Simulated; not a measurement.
# Random displacements in ZnO

Method: DFT r2SCAN, scalar-relativistic, plane waves, PAW. Settings: plane waves to 500 eV, k-mesh 12×12×6 (Γ-centred), Gaussian smearing 0.05 eV. No spin polarisation. Energies are free energies at this smearing, counted from the undisturbed cell; pressure is positive in compression.

Reference structure (relaxed at this level):

```
Zn O
1.0
     3.23520    0.00000    0.00000
    -1.61760    2.80177    0.00000
     0.00000    0.00000    5.21142
Zn O
2 2
Direct
  0.33333 0.66667 0.00124
  0.66667 0.33333 0.50124
  0.33333 0.66667 0.38086
  0.66667 0.33333 0.88086
```

The atoms are displaced (Å, in the unstrained cell):

```
atom ux uy uz
 Zn1  -0.005  -0.035   0.023
 Zn2   0.016  -0.013   0.030
  O3   0.006   0.020  -0.024
  O4  -0.017   0.028  -0.029
```

Strain (Voigt, engineering shear): (0.0219, -0.0016, -0.0002, 0.0179, 0.0212, -0.0011).

(1) What are the energy change, the stress and the forces?

Answers

(1) ΔE = 15.2 meV/atom; stress (xx, yy, zz, yz, xz, xy; compression positive) (-6.03, -3.49, 2.46, 0.35, -1.48, -0.14) GPa; gap on the mesh 1.21 eV.
| atom | Fx (eV/Å) | Fy | Fz |
| --- | --- | --- | --- |
| Zn1 | -0.16 | 0.17 | -0.39 |
| Zn2 | -0.12 | 0.23 | -0.57 |
| O3 | 0.10 | -0.26 | 0.39 |
| O4 | 0.19 | -0.14 | 0.56 |

Cost: 1 run of about 3.1 core-minutes, on Arm Neoverse N1 (shared hosts).